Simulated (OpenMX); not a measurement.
Input of an OpenMX 3.8.5 run:

File TaP.dat:

```
System.CurrrentDirectory             ./
System.Name                          TaP
DATA.PATH                            ./DFT_DATA13
level.of.stdout                      1
level.of.fileout                     0
Species.Number                       2
<Definition.of.Atomic.Species
  Ta  Ta7.0-s3p2d2           Ta_PBE13
  P   P7.0-s2p2d1            P_PBE13
Definition.of.Atomic.Species>

Atoms.Number                         4
Atoms.SpeciesAndCoordinates.Unit     FRAC
<Atoms.SpeciesAndCoordinates
    1  Ta    0.7495844200    0.7495844200    0.0000000000   6.500  6.500
    2  Ta    0.4995844200    0.9995844200    0.5000000000   6.500  6.500
    3  P     0.1664175700    0.1664175700    0.0000000000   2.500  2.500
    4  P     0.9164175700    0.4164175700    0.5000000000   2.500  2.500
Atoms.SpeciesAndCoordinates>

Atoms.UnitVectors.Unit               Ang
<Atoms.UnitVectors
    -1.6624996000    1.6624996000    5.7006965200
     1.6624996000   -1.6624996000    5.7006965200
     1.6624996000    1.6624996000   -5.7006965200
Atoms.UnitVectors>

scf.XcType                           GGA-PBE
scf.SpinPolarization                 off
scf.ElectronicTemperature            580.226
scf.energycutoff                     400.0
scf.maxIter                          100
scf.EigenvalueSolver                 band
scf.Kgrid                            11 11 11
scf.Mixing.Type                      rmm-diisk
scf.Init.Mixing.Weight               0.05
scf.Min.Mixing.Weight                0.001
scf.Max.Mixing.Weight                0.3
scf.Mixing.History                   25
scf.Mixing.StartPulay                8
scf.criterion                        1.0e-8
scf.stress.tensor                    on
MD.Type                              nomd
Band.dispersion                      on
Band.Nkpath                          11
<Band.kpath
   14   0.000000  0.000000  0.000000   -0.500000  0.500000  0.000000  G X
    4  -0.500000  0.500000  0.000000   -0.500000  0.500000 -0.042524  X Y
    9  -0.500000  0.500000 -0.042524   -0.271262  0.271262 -0.271262  Y S
   11  -0.271262  0.271262 -0.271262    0.000000  0.000000  0.000000  S G
    6   0.000000  0.000000  0.000000    0.500000  0.500000 -0.500000  G Z
    9   0.500000  0.500000 -0.500000    0.271262  0.728738 -0.728738  Z S1
    4   0.271262  0.728738 -0.728738    0.000000  0.500000 -0.500000  S1 N
   10   0.000000  0.500000 -0.500000   -0.250000  0.750000 -0.250000  N P
    4  -0.250000  0.750000 -0.250000    0.042524  0.957476 -0.500000  P Y1
   13   0.042524  0.957476 -0.500000    0.500000  0.500000 -0.500000  Y1 Z
    4  -0.500000  0.500000  0.000000   -0.250000  0.750000 -0.250000  X P
Band.kpath>
```

Potentials or basis: OpenMX 2013 PBE set, Ta7.0-s3p2d2, P7.0-s2p2d1, grid cutoff 400 Ry.

Launch:

```sh
$ openmx TaP.dat -nt 1 > TaP.std
```

Question: Estimate the band gap along the path.

Answer: None (metal or under the smearing width).

Question: Predict the pressure.

Answer: 6.6 GPa.

Forces on the atoms (eV/Å):
```
Ta  -0.036 -0.046 -0.083
Ta  -0.046 -0.036 -0.083
P    0.063  0.017  0.083
P    0.017  0.063  0.083
```

Caveat: spin-orbit coupling is left out, which moves the levels of the heavy elements; the basis of atomic orbitals isn't converged, which shifts pressures, moduli and gaps.

Timing: the PBE band structure behind this (4 atoms in its input) needed 3.6 min on one thread of Arm Neoverse V1. The host was shared, so the time is rough.
